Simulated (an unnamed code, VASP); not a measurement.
One calculation of CaH2O2 (Portlandite), two programs

```
CELL_PARAMETERS angstrom
3.51573 0.00000 0.00000
-1.75787 3.04472 0.00000
0.00000 0.00000 4.81075
ATOMIC_POSITIONS crystal
Ca 0.00000 0.00000 0.00000
O 0.66667 0.33333 0.23410
O 0.33333 0.66667 0.76590
H 0.66667 0.33333 0.42850
H 0.33333 0.66667 0.57150
```

Change from the starting cell: volume scaled by 0.94.

Alike in both runs: task single point; functional PBE; k mesh 9 × 9 × 6; occupations fermi-dirac, width 0.05 eV; no spin polarisation.

|  | VASP | unnamed code |
| --- | --- | --- |
| version | VASP 6.6.1 | unnamed code |
| potentials or method | VASP PAW PBE potentials, release 64 (Ca_sv, O, H) | unnamed-code PAW |
| plane-wave cutoff (eV) | 520 | 420 |
| valence electrons in the cell | 24 | 24 |

The unnamed code gave:

- gap on the k mesh at the Fermi level (eV): 4.52
- least direct gap on the mesh (eV): 4.52
- pressure (GPa): 9.4
- largest component of the traceless stress (GPa): 6.12
- rms of the force components (eV/Å): 0.884

Q: Which values does VASP return?

A: gap on the k mesh at the Fermi level (eV): 4.49; least direct gap on the mesh (eV): 4.49; pressure (GPa): 10.0; largest component of the traceless stress (GPa): 6.83; rms of the force components (eV/Å): 0.972.

Atom by atom the forces differ by 0.088 eV/Å (rms over components). The functional is the same, so the differences come from potentials, cutoffs and numerics.

Caveats: forces of over 1 eV/Å show positions far from the minimum, so gaps and moduli don't describe the material at rest; an odd mesh through Γ misses points on the zone boundary, where band edges often lie (VASP); odd divisions of the mesh miss points on the zone boundary, where band edges often lie, so the gap on the mesh can be too wide (unnamed code); the pressure holds a Pulay correction of +0.6 GPa for the finite cutoff (unnamed code).

How long it took:

|  | VASP | unnamed code |
| --- | --- | --- |
| wall time | not given | 1.9 s |
| run on | 1 core | 2 threads |
| processor | AMD EPYC 9R45 (Zen 5) | Intel Xeon at 2.7 GHz |
| launch command | `mpirun -np 1 vasp_std > vasp.out` | `dft run input.yaml --threads 2 --pin off --max-ram 5120MiB --backend cpu --events-out ev --progress --plain --runs-dir out` |

Each time is that of a single run on a shared host, so it is rough. A run may also have computed things that aren't shown. The unnamed code was a development build. These times show the scale of the cost.
